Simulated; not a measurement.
# AlGaN₂: phonons across the zone

Computed with DFT PBE, scalar-relativistic, plane waves, PAW. Settings: 420 eV plane-wave cutoff, Γ-centred 12×12×6 mesh, fixed occupations. No spin polarisation. Phonons by linear response, acoustic sum rule imposed.

The cell, relaxed at this level:
```
Al Ga N
1.0
     3.17222    0.00000    0.00000
    -1.58611    2.74722    0.00000
     0.00000    0.00000    5.14290
Al Ga N
1 1 2
Direct
  0.00000 0.00000 0.99929
  0.66667 0.33333 0.49726
  0.66667 0.33333 0.11168
  0.00000 0.00000 0.62816
```

It was relaxed at this level from a Materials Project cell. The q mesh is coarse, so values between its points are rough.

Force constants from linear response on a 3×3×1 q mesh.

Question: Is the structure dynamically stable on the q mesh?

Answer: Yes, on this mesh: no mode is imaginary.

Question: Give the frequencies (cm⁻¹) at the zone-boundary points of high symmetry (interpolated where a point lies off the q mesh).

Answer:
| point | q | frequencies |
| --- | --- | --- |
| M | 0.500 0.000 0.000 | 154 195 286 295 363 484 578 582 617 639 682 694 |
| K | 0.333 0.333 0.000 | 204 227 268 352 394 440 581 615 641 641 653 678 |
| A | 0.000 0.000 0.500 | 103 103 149 149 216 313 546 546 616 616 711 783 |
| L | 0.500 0.000 0.500 | 160 174 262 284 350 504 580 581 615 654 676 700 |
| H | 0.333 0.333 0.500 | 161 229 240 348 391 457 572 630 649 652 655 666 |

Timing: the PBE phonon run behind this took 7.4 min (wall time) on one thread of Intel Xeon 6975P-C (Granite Rapids), with a peak memory of 1.5 GiB. Launch command: `dft run input.yaml --threads 1 --pin off --max-ram 2560MiB --backend cpu --events-out ev --progress --plain --runs-dir out`. The host was shared, and the program was a development build.
